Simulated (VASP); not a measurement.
Crystal: PNO.

```
P O N
1.0
     3.27800   -3.28611    0.00000
     3.27800    3.28611    0.00000
    -3.02855    0.00000    3.48887
P O N
2 2 2
Direct
  0.26959 0.98969 0.49983
  0.98969 0.26959 0.99983
  0.11691 0.99922 0.74980
  0.99922 0.11691 0.24980
  0.25714 0.61746 0.25037
  0.61746 0.25714 0.75037
```

The cell comes from a database or a generator and needn't be the stable form of this composition.

- Program: VASP 6.6.1
- Task: single point
- Functional: PBE
- Potentials or basis: VASP PAW PBE potentials, release 64 (P, O, N)
- Cutoff: 520 eV
- k mesh: 7 × 7 × 8
- Occupations: fermi-dirac, width 0.05 eV
- Spin: no spin polarisation

On this cell: pressure 6.6 GPa; largest force 0.405 eV/Å; band gap on the k mesh 5.20 eV, indirect (least direct gap 5.68 eV).

The same run follows on a disturbed copy (atoms moved at random, drawn with an rms of 0.05 Å):

```xyz
6
Lattice="3.2780 -3.2861 0.0000 3.2780 3.2861 0.0000 -3.0286 0.0000 3.4889" Properties=species:S:1:pos:R:3 pbc="T T T"
P     2.6128    2.3336    1.8051
P     1.1360   -2.3318    3.4815
O     1.3547    2.8438    2.5944
O     2.8806   -2.8998    0.8665
N     2.1316    1.1892    0.8612
N     0.6139   -1.1271    2.6124
```

**Question.** What changes?

**Answer.** The energy moves by +33.9 meV/atom; pressure 3.7 GPa; largest force 3.255 eV/Å; band gap on the k mesh 5.06 eV, indirect (least direct gap 5.46 eV).

Forces in eV/Å, atoms in the order of the input:
```
P   -0.544  1.568 -2.800
P   -1.897 -1.484  0.328
O   -0.574  1.217  1.037
O    0.561  0.292 -0.194
N    0.711 -0.574  0.246
N    1.743 -1.019  1.383
```

Stress tensor (GPa, compression positive):
```
 8.43 -2.96  5.18
-2.96 -1.42  2.19
 5.18  2.19  4.03
```

Caveats: an odd mesh through Γ misses points on the zone boundary, where band edges often lie.

Of two timed runs behind this (PBE single point; inputs of 6 atoms), the shorter took 3.9 min of wall time and the longer 8.1 min, on one MPI rank of AMD EPYC 7R13 (Zen 3). Launch command: `mpirun -np 1 vasp_std > vasp.out`. The hosts were shared with other jobs.
